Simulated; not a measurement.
A first try at a band structure of O, space group R-3m, using the Python package of the program (0.2.0).

The script reads `o.vasp`:
```text
O
1.0
   1.42335000    0.82177151    3.40830000
  -1.42335000    0.82177151    3.40830000
   0.00000000   -1.64354301    3.40830000
O
2
Direct
   0.05770000    0.05770000    0.05770000
   0.94230000    0.94230000    0.94230000
```

`bands_o.py`:
```python
from dataclasses import dataclass

import dft
from ase.io import read
import matplotlib.pyplot as plt
import numpy as np


@dataclass(frozen=True)
class Settings:
    tolerance: float = 1e-06
    xc: str = "r2scan"
    ecut: int = 550
    extra_bands: int = 6


cfg = Settings()


def main() -> None:
    atoms = read("o.vasp", format="vasp")
    xtal = dft.Crystal.from_ase(atoms)

    path = [
        ("H_0", (0.5, -0.20542, 0.20542)),
        ("L", (0.5, 0.0, 0.0)),
        ("G", (0.0, 0.0, 0.0)),
        ("S_0", (0.35271, -0.35271, 0.0)),
    ]
    base = (
        xtal.calculation()
        .scf(tolerance=cfg.tolerance, self_checks="high")
        .kpoints(9, center="monkhorst-pack")
        .functional(cfg.xc)
        .accuracy("low")
        .basis(cfg.ecut)
        .occupations(dft.OccupationsMethod.FIXED)
        .band_structure([point for _, point in path], intervals=6)
        .scf(extra_bands=cfg.extra_bands)
        .stress()
    )
    session = base.session()
    planned = session.plan(threads=1)
    done = planned.execute()
    r = done.report

    print(f"free energy      {r['free_energy_ev']:.5f} eV")
    print(f"per atom         {r['free_energy_ev'] / len(done.lattice.sites):.5f} eV")
    print(f"SCF iterations   {r['n_iterations']}  (converged: {r['converged']})")

    principal = np.linalg.eigvalsh(np.array(r["stress_gpa"]))
    mises = np.sqrt(0.5 * sum((principal[i] - principal[i - 1]) ** 2 for i in range(3)))
    print("principal stresses (GPa, compression positive):", np.round(principal, 3))
    print(f"mean {principal.mean():.3f} GPa, von Mises {mises:.3f} GPa, PV = {principal.mean() * r['setup']['cell_volume_ang3'] / 160.21766:.4f} eV")

    print("doubts on the final state:", r["published_state_doubts"] or "none")
    print("warnings:", sorted({n["data"]["kind"] for n in done.notices if n["data"].get("severity") in ("warning", "doubt")}) or "none")

    bands = done.band_structure()
    fermi = bands.fermi_energy_ev
    print(f"zero of the bands: {fermi:.3f} eV, the Fermi level found on the SCF mesh")
    reciprocal = 2 * np.pi * np.linalg.inv(done.lattice.cell_ang).T
    steps = np.linalg.norm(np.diff(bands.kpoints_frac @ reciprocal, axis=0), axis=1)
    distance = np.concatenate([[0], np.cumsum(steps)])
    fig, ax = plt.subplots(figsize=(5, 4))
    for channel, colour in zip(bands.channels, ("C0", "C3")):
        ax.plot(distance, channel.eigenvalues_ev - fermi, colour, lw=1)
    ax.set_xticks(distance[::6], [label for label, _ in path])
    ax.set(ylim=(-6, 6), ylabel="E - E_F (eV)", xlim=(0, distance[-1]))
    ax.grid(axis="x")
    fig.savefig("bands.png", dpi=100)
    first = bands.channels[0].eigenvalues_ev - fermi
    near = np.argsort(np.abs(first.mean(axis=0)))[:4]
    for band in sorted(near):
        print(f"band {band + 1}: {first[:, band].min():.3f} to {first[:, band].max():.3f} eV")


if __name__ == "__main__":
    main()
```

`python bands_o.py` gives:
```text
DeckWarning: output.stress: scf.convergence.dr2_threshold = 1e-6 eV is looser than the 2e-10 eV advised for a printed stress (1e-10 eV for each atom of the cell: 2). What an SCF threshold leaves in a stress goes as its square root, and in the free energy as the threshold itself, and one threshold admits the most on a small cell: of the crystals measured, under no hybrid functional and no lock of the moments, on runs that ended without the residual-converged pass, on stresses that held no [...]
RunWarning: iter 1: σ=0 fill of 6 bands saw a band overlap (occupied 3.0609 eV > unoccupied 1.8747 eV) — on an unconverged iterate often a transient of an unconverged empty band; one that stands at the close is told there (band_overlap_at_count); if the run fails to converge, the spectrum is likely genuinely metallic at σ=0 — use a smearing of finite width or the tetrahedron method (which not every kind of run takes: see the entry of scf.occupations.method in the input reference), with at least [...]
RunWarning: a fill by count may have filled part of one level: at k-index 83 the highest filled band, 2.925636 eV, and the lowest empty band, 2.925636 eV, stand 2.220e-15 eV apart, within the solve's uncertainty, 1.000e-3 eV. If they are one level, whatever splits it, however little, can move the result. A smearing (`scf.occupations.method` with a `width`) well over the split that the run's distortions make, where the deck can take one, can fill the level evenly. On an open shell (a free atom, [...]
RunWarning: the bands overlap at the fill by count (6 filled at each k-point of a channel): the highest filled level, 2.925636 eV at k-index 83, stands 1.1727 eV over the lowest empty one, 1.752942 eV at k-index 17, so that a fill of the lowest levels lies lower and no gap is reported. A metal, or a carrier in a host's bands, wants a smearing of finite width or the tetrahedron method (`scf.occupations.method`). A defect's level that its images broaden is meant whole, and this fill is then the [...]
free energy      -1130.98558 eV
per atom         -565.49279 eV
SCF iterations   6  (converged: True)
principal stresses (GPa, compression positive): [-6.331 -6.331 20.432]
mean 2.590 GPa, von Mises 26.763 GPa, PV = 0.3867 eV
doubts on the final state: ['band_overlap_at_count', 'unresolved_pair_at_count']
warnings: ['band_overlap_at_count', 'metallic_iterate', 'unresolved_pair_at_count']
zero of the bands: 2.926 eV, the Fermi level found on the SCF mesh
band 4: -9.346 to -7.725 eV
band 5: -8.678 to -7.725 eV
band 6: -1.802 to -0.248 eV
band 7: -1.358 to -0.248 eV
```
(Warnings from the package without file and line, shortened.)

The script ran to its end, but the result can't be trusted. Why?

The fault: fixed occupations, though the bands overlap at this level of theory. The correction:

```diff
--- before
+++ after
@@ -13,2 +13,4 @@
     ecut: int = 550
+    filling: str = "fermi_dirac"
+    sigma: float = 0.1
     extra_bands: int = 6
@@ -36,3 +38,3 @@
         .basis(cfg.ecut)
-        .occupations(dft.OccupationsMethod.FIXED)
+        .occupations(cfg.filling, width=cfg.sigma)
         .band_structure([point for _, point in path], intervals=6)
```

With that change:

```console
$ python bands_o.py
DeckWarning: output.stress: scf.convergence.dr2_threshold = 1e-6 eV is looser than the 2e-10 eV advised for a printed stress (1e-10 eV for each atom of the cell: 2). What an SCF threshold leaves in a stress goes as its square root, and in the free energy as the threshold itself, and one threshold admits the most on a [...]
free energy      -1131.17932 eV
per atom         -565.58966 eV
SCF iterations   6  (converged: True)
principal stresses (GPa, compression positive): [-8.656 -8.656 20.024]
mean 0.904 GPa, von Mises 28.680 GPa, PV = 0.1349 eV
doubts on the final state: none
warnings: none
zero of the bands: 2.046 eV, the Fermi level found on the SCF mesh
band 4: -8.492 to -6.873 eV
band 5: -7.826 to -6.873 eV
band 6: -0.948 to 0.603 eV
band 7: -0.506 to 0.603 eV
```
(Warnings from the package without file and line, shortened.)

What to keep in mind:
- The settings weren't tested for convergence.
- The mesh is modest for a metal, so energies can be off by several to tens of meV an atom and pressures by half a GPa or more; differences at equal mesh fare better.
- No spin polarisation was allowed.
- This isn't the structure that O takes at ambient conditions.
- Gaps and levels are Kohn-Sham values on a finite set of k-points.
- Run time: 7.4 s on 1 thread of Arm Neoverse V1 (shared host), peak memory 0.49 GiB.

(Lines on the test bed's own set-up are left out of the output.)
